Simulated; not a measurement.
Crystal: TaGa3.

```xyz
4
Lattice="-1.8950 1.8950 4.4700 1.8950 -1.8950 4.4700 1.8950 1.8950 -4.4700" Properties=species:S:1:pos:R:3 pbc="T T T"
Ta    0.0000    0.0000    0.0000
Ga    1.8950    0.0000    2.2350
Ga    0.0000    1.8950    2.2350
Ga    0.0000    0.0000    4.4700
```

| Property | Result |
| --- | --- |
| Program | unnamed code |
| Task | relaxation of cell and atoms |
| Functional | revPBE |
| Potentials or basis | built-in PAW |
| Cutoff | 420 eV (not typed: the program's choice for these potentials) |
| k mesh | 10 × 10 × 10 |
| Occupations | fermi-dirac, width 0.05 eV |
| Spin | no spin polarisation |

At the start: volume 16.05 Å³/atom.

How do energy, volume and symmetry change on relaxing?

It ends after 5 steps and the volume is 16.32 Å³/atom (+1.7 %); space group I4/mmm (No. 139, to 0.05 Å).

Step by step:
```csv
step,energy change (eV),largest force (eV/Å),volume (Å³)
1,0.0000,0.0000,64.21
2,-0.0289,0.0000,65.41
3,-0.0341,0.0000,65.39
4,-0.0342,0.0000,65.27
5,-0.0346,0.0000,65.27
```

Final structure:
```
Ta Ga
1.0
    -1.92567    1.92567    4.40030
     1.92567   -1.92567    4.40030
     1.92567    1.92567   -4.40030
Ta Ga
1 3
Cartesian
  0.0000 0.0000 0.0000
  1.9257 0.0000 2.2001
  0.0000 1.9257 2.2001
  0.0000 0.0000 4.4003
```

Caveat: the plane-wave basis is chosen anew once the cell has moved, so the energies of steps on either side of that aren't comparable; the PAW data sets come from PBE, with cores solved anew for the run's functional, which leaves a small shift of forces and pressure.

The revPBE cell relaxation behind this (4 atoms in its input) needed 27 s of wall time on 2 threads of Intel Xeon Platinum 8375C (Ice Lake), with a peak memory of 0.54 GiB. Command: `dft run input.yaml --threads 2 --pin off --max-ram 5632MiB --backend cpu --events-out ev --progress --plain --runs-dir out`. The host was shared with other jobs. The program was a development build.
